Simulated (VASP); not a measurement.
Here is a VASP 6.6.1 calculation.

Contents of INCAR:

```
ALGO = Normal
EDIFF = 1E-7
ENCUT = 520
GGA = PE
ISIF = 2
ISMEAR = -1
LASPH = True
LCHARG = False
LREAL = False
LWAVE = False
NBANDS = 18
NELM = 100
PREC = Accurate
SIGMA = 0.05
```

KPOINTS

```
k-points
0
Gamma
  10 10 10
```

Contents of POSCAR:

```
TaAl3
1.0
   -1.9206000000      1.9206000000      4.2701000000
    1.9206000000     -1.9206000000      4.2701000000
    1.9206000000      1.9206000000     -4.2701000000
Ta Al
1 3
Direct
    0.5000000000      0.5000000000      0.0000000000
    0.2500000000      0.7500000000      0.5000000000
    0.7500000000      0.2500000000      0.5000000000
    0.0000000000      0.0000000000      0.0000000000
```

Potentials or basis: VASP PAW PBE potentials, release 64 (Ta_pv, Al).

Run with:

```bash
$ cat potpaw_PBE.64/Ta_pv/POTCAR potpaw_PBE.64/Al/POTCAR > POTCAR
$ mpirun -np 1 vasp_std > vasp.out
```

Q: Predict the pressure.

A: 1.7 GPa.

Q: Estimate the band gap on the k mesh.

A: None (metal or under the smearing width).

Stress tensor (GPa, compression positive):
```
1.79 0.00 0.00
0.00 1.79 0.00
0.00 0.00 1.43
```

The run has no spin-orbit coupling, so splittings on Ta are missing.

Timing: the PBE single point behind this (4 atoms in its input) needed 92 s (wall time) on one MPI rank of AMD EPYC 9R45 (Zen 5). The host was shared with other jobs.
